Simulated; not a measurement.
Crystal: C.

```
C
1.0
     1.23319    0.71198    8.28262
    -1.23319    0.71198    8.28262
     0.00000   -1.42396    8.28262
C
4
Direct
  0.08717 0.08717 0.08717
  0.75385 0.75385 0.75385
  0.24615 0.24615 0.24615
  0.91283 0.91283 0.91283
```

This isn't the form of C at room conditions, which is graphite.

Base run:

```yaml
Program: an electronic-structure code
Functional: PBEsol
Potentials_or_basis: all-electron LAPW, scalar-relativistic
Cutoff: 525 eV
Density_cutoff: 2098 eV
Basis_error_allowed: 0.001 eV/atom
k_mesh: 12 × 12 × 12
Occupations: fermi-dirac, width 0.05 eV
Spin: no spin polarisation
```

Its results: band gap on the k mesh 0.19 eV, direct; pressure -2.1 GPa; largest force 0.005 eV/Å.

**Question.** The run is repeated on the same cell with these changes: functional from PBEsol to r2SCAN; basis error allowed from 0.001 eV/atom to 0.002 eV/atom. What comes out?

**Answer.** Band gap on the k mesh 0.20 eV, direct; pressure -3.2 GPa; largest force 0.005 eV/Å.

Caveats: the mesh misses the band edges, which the band path finds closer together (some runs).

Not every run made on this cell is shown here.

Wall-clock times with 4 atoms in the input: r2SCAN band structure, 33 s on 2 threads of Arm Neoverse V2; PBEsol single point, 35 s on 2 threads of Intel Xeon Platinum 8259CL (Skylake/Cascade Lake). The times give a sense of scale, and aren't a controlled comparison. The hosts were shared with other jobs. The program was a development build.
